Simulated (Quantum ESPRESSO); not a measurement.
# In2Au (Fm-3m) in Quantum ESPRESSO: reference runs, part 2 of 2

Quantum ESPRESSO 7.5.

## Step 3: Single point, PBEsol, 21.53 Å³/atom

File pw.in:

```
&CONTROL
  calculation = 'scf'
  prefix = 'pwscf'
  outdir = './tmp'
  pseudo_dir = './pseudo'
  tprnfor = .true.
  tstress = .true.
  disk_io = 'nowf'
/
&SYSTEM
  ibrav = 0
  nat = 3
  ntyp = 2
  ecutwfc = 56
  ecutrho = 448
  nbnd = 27
  occupations = 'smearing'
  smearing = 'fd'
  degauss = 0.00367493
/
&ELECTRONS
  conv_thr = 6d-10
  electron_maxstep = 120
  mixing_beta = 0.5
/
ATOMIC_SPECIES
Au   196.9666 au_pbesol_v1.uspp.F.UPF
In   114.8180 in_pbesol_v1.4.uspp.F.UPF
CELL_PARAMETERS angstrom
   0.0000000000    3.1846344394    3.1846344394
   3.1846344394    0.0000000000    3.1846344394
   3.1846344394    3.1846344394    0.0000000000
ATOMIC_POSITIONS crystal
Au     0.0000000000    0.0000000000    0.0000000000
In     0.7500000000    0.7500000000    0.7500000000
In     0.2500000000    0.2500000000    0.2500000000
K_POINTS automatic
7 7 7 0 0 0
```

Potentials or basis: GBRV 1.5 PBEsol.

Run with:

```bash
OMP_NUM_THREADS=1 mpirun -n 2 pw.x -nk 2 -in pw.in > pw.out
```

The run converged. Its results:

```yaml
Free_energy: -5186.1379 eV
Pressure: 6.4 GPa
Band_gap_on_the_k_mesh: none (metal or under the smearing width)
```

## Step 4: Single point, PBEsol, 21.99 Å³/atom

pw.in: that of step 3 with these lines changed.

```diff
@@ -29,5 +29,5 @@
 CELL_PARAMETERS angstrom
-   0.0000000000    3.1846344394    3.1846344394
-   3.1846344394    0.0000000000    3.1846344394
-   3.1846344394    3.1846344394    0.0000000000
+   0.0000000000    3.2070621815    3.2070621815
+   3.2070621815    0.0000000000    3.2070621815
+   3.2070621815    3.2070621815    0.0000000000
 ATOMIC_POSITIONS crystal
```

Run with:

```bash
OMP_NUM_THREADS=1 mpirun -n 2 pw.x -nk 2 -in pw.in > pw.out
```

The run converged. Its results:

| Property | Result |
| --- | --- |
| Free energy | -5186.1857 eV |
| Pressure | 4.4 GPa |
| Band gap on the k mesh | none (metal or under the smearing width) |

## Step 5: Single point, PBEsol, 22.45 Å³/atom

pw.in: that of step 4 with these lines changed.

```diff
@@ -29,5 +29,5 @@
 CELL_PARAMETERS angstrom
-   0.0000000000    3.2070621815    3.2070621815
-   3.2070621815    0.0000000000    3.2070621815
-   3.2070621815    3.2070621815    0.0000000000
+   0.0000000000    3.2291805506    3.2291805506
+   3.2291805506    0.0000000000    3.2291805506
+   3.2291805506    3.2291805506    0.0000000000
 ATOMIC_POSITIONS crystal
```

Run with:

```bash
OMP_NUM_THREADS=1 mpirun -n 2 pw.x -nk 2 -in pw.in > pw.out
```

Results (log left out):

| Item | Value |
| --- | --- |
| Free energy | -5186.2170 eV |
| Pressure | 2.6 GPa |
| Band gap on the k mesh | none (metal or under the smearing width) |

## Step 6: Single point, PBEsol, 22.91 Å³/atom

pw.in: that of step 5 with these lines changed.

```diff
@@ -29,5 +29,5 @@
 CELL_PARAMETERS angstrom
-   0.0000000000    3.2291805506    3.2291805506
-   3.2291805506    0.0000000000    3.2291805506
-   3.2291805506    3.2291805506    0.0000000000
+   0.0000000000    3.2510000000    3.2510000000
+   3.2510000000    0.0000000000    3.2510000000
+   3.2510000000    3.2510000000    0.0000000000
 ATOMIC_POSITIONS crystal
```

Potentials or basis: GBRV 1.5 PBEsol.

Run with:

```bash
OMP_NUM_THREADS=1 mpirun -n 2 pw.x -nk 2 -in pw.in > pw.out
```

It converged, with:

```yaml
Free_energy: -5186.2342 eV
Pressure: 1.1 GPa
Band_gap_on_the_k_mesh: none (metal or under the smearing width)
```

## Step 7: Single point, PBEsol, 23.36 Å³/atom

pw.in: that of step 6 with these lines changed.

```diff
@@ -29,5 +29,5 @@
 CELL_PARAMETERS angstrom
-   0.0000000000    3.2510000000    3.2510000000
-   3.2510000000    0.0000000000    3.2510000000
-   3.2510000000    3.2510000000    0.0000000000
+   0.0000000000    3.2725304288    3.2725304288
+   3.2725304288    0.0000000000    3.2725304288
+   3.2725304288    3.2725304288    0.0000000000
 ATOMIC_POSITIONS crystal
```

Run with:

```bash
OMP_NUM_THREADS=1 mpirun -n 2 pw.x -nk 2 -in pw.in > pw.out
```

It converged, with:

| Item | Value |
| --- | --- |
| Free energy | -5186.2396 eV |
| Pressure | -0.1 GPa |
| Band gap on the k mesh | none (metal or under the smearing width) |

## Step 8: Single point, PBEsol, 23.82 Å³/atom

pw.in: that of step 7 with these lines changed.

```diff
@@ -29,5 +29,5 @@
 CELL_PARAMETERS angstrom
-   0.0000000000    3.2725304288    3.2725304288
-   3.2725304288    0.0000000000    3.2725304288
-   3.2725304288    3.2725304288    0.0000000000
+   0.0000000000    3.2937812218    3.2937812218
+   3.2937812218    0.0000000000    3.2937812218
+   3.2937812218    3.2937812218    0.0000000000
 ATOMIC_POSITIONS crystal
```

Run with:

```bash
OMP_NUM_THREADS=1 mpirun -n 2 pw.x -nk 2 -in pw.in > pw.out
```

Results (log left out):

- Free energy: -5186.2348 eV
- Pressure: -1.3 GPa
- Band gap on the k mesh: none (metal or under the smearing width)

## Step 9: Single point, PBEsol, 24.28 Å³/atom

pw.in: that of step 8 with these lines changed.

```diff
@@ -29,5 +29,5 @@
 CELL_PARAMETERS angstrom
-   0.0000000000    3.2937812218    3.2937812218
-   3.2937812218    0.0000000000    3.2937812218
-   3.2937812218    3.2937812218    0.0000000000
+   0.0000000000    3.3147612857    3.3147612857
+   3.3147612857    0.0000000000    3.3147612857
+   3.3147612857    3.3147612857    0.0000000000
 ATOMIC_POSITIONS crystal
```

Potentials or basis: GBRV 1.5 PBEsol.

Run with:

```bash
OMP_NUM_THREADS=1 mpirun -n 2 pw.x -nk 2 -in pw.in > pw.out
```

The run converged. Its results:

* Free energy: -5186.2204 eV
* Pressure: -2.4 GPa
* Band gap on the k mesh: none (metal or under the smearing width)

## Step 10: Equation of state, PBEsol

Potentials or basis: GBRV 1.5 PBEsol.

This step only gathers the single runs of the series.

Results:

```yaml
Equilibrium_volume: 23.36 Å³/atom
Bulk_modulus: 62 GPa
Pressure_derivative_of_the_bulk_modulus: "6.7 (rough: it moves with the points fitted)"
```

Energy against volume, from the lowest point:
```tsv
volume (Å³/atom)	energy (meV/atom)
21.532	33.88
21.990	17.95
22.448	7.52
22.907	1.79
23.365	0.00
23.823	1.60
24.281	6.39
```

Spin-orbit coupling is left out, which matters for the levels of Au. Zero-point motion and thermal expansion aren't in these numbers.

## Step 11: Single point, PBEsol (atoms moved at random, drawn with an rms of 0.05 Å)

File pw.in:

```
&CONTROL
  calculation = 'scf'
  prefix = 'pwscf'
  outdir = './tmp'
  pseudo_dir = './pseudo'
  tprnfor = .true.
  tstress = .true.
  disk_io = 'nowf'
/
&SYSTEM
  ibrav = 0
  nat = 3
  ntyp = 2
  ecutwfc = 56
  ecutrho = 448
  nbnd = 27
  occupations = 'smearing'
  smearing = 'fd'
  degauss = 0.00367493
/
&ELECTRONS
  conv_thr = 6d-10
  electron_maxstep = 120
  mixing_beta = 0.5
/
ATOMIC_SPECIES
Au   196.9666 au_pbesol_v1.uspp.F.UPF
In   114.8180 in_pbesol_v1.4.uspp.F.UPF
CELL_PARAMETERS angstrom
   0.0000000000    3.2510000000    3.2510000000
   3.2510000000    0.0000000000    3.2510000000
   3.2510000000    3.2510000000    0.0000000000
ATOMIC_POSITIONS crystal
Au     0.0038910000    0.0009070000    0.0052310000
In     0.7458640000    0.7669230000    0.7428080000
In     0.2472910000    0.2496020000    0.2384350000
K_POINTS automatic
7 7 7 0 0 0
```

Potentials or basis: GBRV 1.5 PBEsol.

Run with:

```bash
OMP_NUM_THREADS=1 mpirun -n 2 pw.x -nk 2 -in pw.in > pw.out
```

pw.out:

```text
This program is part of the open-source Quantum ESPRESSO suite
     for quantum simulation of materials; please cite
         "P. Giannozzi et al., J. Phys.:Condens. Matter 21 395502 (2009);
         "P. Giannozzi et al., J. Phys.:Condens. Matter 29 465901 (2017);
         "P. Giannozzi et al., J. Chem. Phys. 152 154105 (2020);
     in publications or presentations arising from this work. More details at

     K-points division:     npool     =       2
     Subspace diagonalization in iterative solution of the eigenvalue problem:
     a serial algorithm will be used

     G-vector sticks info
     --------------------
     sticks:   dense  smooth     PW     G-vecs:    dense   smooth      PW
     Sum        2335    1159    349                74249    26301    4279

     Using Slab Decomposition

     bravais-lattice index     =            0
     lattice parameter (alat)  =       8.6882  a.u.
     unit-cell volume          =     463.7431 (a.u.)^3
[... 88 lines left out ...]
     estimated scf accuracy    <       5.78321548 Ry
[... 71 lines left out ...]
     iteration # 12     ecut=    56.00 Ry     beta= 0.50
     Davidson diagonalization with overlap
     ethr =  1.65E-12,  avg # of iterations =  3.0

     End of self-consistent calculation

     Number of k-points >= 100: set verbosity='high' to print the bands.

     the Fermi energy is    11.6014 ev

!    total energy              =    -381.17898102 Ry
     estimated scf accuracy    <          4.0E-11 Ry
     smearing contrib. (-TS)   =      -0.00100687 Ry
     internal energy E=F+TS    =    -381.17797415 Ry

     The total energy is F=E-TS. E is the sum of the following terms:
     one-electron contribution =     -81.71433239 Ry
     hartree contribution      =      75.82178361 Ry
     xc contribution           =    -136.81531076 Ry
     ewald contribution        =    -238.47011461 Ry

     convergence has been achieved in  12 iterations

     Forces acting on atoms (cartesian axes, Ry/au):

     atom    1 type  1   force =    -0.00751802   -0.01760441   -0.00259072
     atom    2 type  2   force =    -0.00453742    0.00695277   -0.00566521
     atom    3 type  2   force =     0.01205543    0.01065165    0.00825593

     Total force =     0.028304     Total SCF correction =     0.000004

     Computing stress (Cartesian axis) and pressure

          total   stress  (Ry/bohr**3)                   (kbar)     P=       14.21
   0.00010195   0.00005033   0.00001048           15.00        7.40        1.54
   0.00005033   0.00008687   0.00005872            7.40       12.78        8.64
   0.00001048   0.00005872   0.00010098            1.54        8.64       14.86

=------------------------------------------------------------------------------=
   JOB DONE.
=------------------------------------------------------------------------------=
```

What came out:

| Quantity | Value |
| --- | --- |
| Free energy | -5186.2042 eV |
| Pressure | 1.4 GPa |
| Largest force | 0.497 eV/Å |
| Band gap on the k mesh | none (metal or under the smearing width) |

Forces on the atoms (eV/Å):
```
Au  -0.193 -0.453 -0.067
In  -0.117  0.179 -0.146
In   0.310  0.274  0.212
```

Levels at points of the mesh, in eV from the Fermi level:
```csv
k point,band 15,band 16,band 17,band 18,band 19,band 20,band 21,band 22,band 23,band 24
"(0.00, 0.00, 0.00)",-4.84,-4.84,0.26,2.98,2.99,3.05,3.58,3.77,3.88,4.10
```

Spin-orbit coupling is left out, which matters for the levels of Au.

## Step 12: Overview

```csv
task,cell,gap on the mesh (eV),pressure (GPa)
single point,as given,none,1.1
equation of state,as given,-,-
single point,"atoms moved at random, drawn with an rms of 0.05 Å",none,1.4
```

Alike in all rows: level PBEsol; potentials or basis GBRV 1.5 PBEsol; no spin polarisation; k mesh 7 × 7 × 7; cutoff (eV) 762; smearing fermi-dirac 0.05 eV.

Absolute energies hang on the potentials; compare differences alone.
